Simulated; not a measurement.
**LaGe3Rh: relaxation of cell and atoms with LDA**

LaGe3Rh:

```
La Rh Ge
1.0
    -2.21609    2.21609    5.05065
     2.21609   -2.21609    5.05065
     2.21609    2.21609   -5.05065
La Rh Ge
1 1 3
Cartesian
  0.0000 0.0000 5.8455
  0.0000 0.0000 2.4130
  0.0000 0.0000 0.0038
  0.0000 2.2161 3.4539
  2.2161 0.0000 3.4539
```

The cell is a database's computed one.

```json
{
  "Program": "unnamed code",
  "Task": "relaxation of cell and atoms",
  "Functional": "LDA",
  "Potentials or basis": "built-in PAW",
  "Cutoff": "420 eV (not typed: the program's choice for these potentials)",
  "k mesh": "7 × 7 × 7",
  "Occupations": "fermi-dirac, width 0.05 eV",
  "Spin": "no spin polarisation"
}
```

The relaxed volume is 18.94 Å³/atom and the relaxed cell is a = 5.843 Å, b = 5.843 Å, c = 5.843 Å, α = 136.09°, β = 136.09°, γ = 63.85°. The space group after relaxing (to 0.05 Å) is I4mm (No. 107). The energy gained by relaxing is 15.0 meV/atom. The ionic steps are 5. The pressure after relaxing is 0.0 GPa, the largest force after relaxing is 0.009 eV/Å and the band gap on the k mesh is none (metal or under the smearing width).

Forces on the atoms (eV/Å):
```
La   0.000  0.000  0.007
Rh   0.000  0.000 -0.002
Ge   0.000  0.000  0.009
Ge   0.000  0.000 -0.007
Ge   0.000  0.000 -0.007
```

Step by step:
```tsv
step	energy change (eV)	largest force (eV/Å)	volume (Å³)
1	0.0000	0.1326	99.22
2	-0.0585	0.1249	92.64
3	-0.0756	0.0319	94.82
4	-0.0758	0.0088	94.68
5	-0.0748	0.0085	94.68
```

Final structure:
```xyz
5
Lattice="-2.1848 2.1848 4.9592 2.1848 -2.1848 4.9592 2.1848 2.1848 -4.9592" Properties=species:S:1:pos:R:3 pbc="T T T"
La    0.0000    0.0000    5.7478
Rh    0.0000    0.0000    2.3654
Ge    0.0000    0.0000   -0.0050
Ge    0.0000    2.1848    3.3936
Ge    2.1848    0.0000    3.3936
```

Levels at points of the mesh, in eV from the Fermi level:
```csv
k point,band 32,band 33,band 34,band 35,band 36,band 37,band 38,band 39
"(0.00, 0.00, 0.00)",-2.52,-1.56,-1.56,0.15,0.15,0.99,1.42,1.98
```

Wall time 55 s on 2 threads of Arm Neoverse V2, with other jobs on the host, peak memory 0.48 GiB.

Caveat: the plane-wave basis is chosen anew once the cell has moved, so the energies of steps on either side of that aren't comparable; the PAW data sets come from PBE, with cores solved anew for the run's functional, which leaves a small shift of forces and pressure. The run has no spin-orbit coupling, so splittings on La are missing.
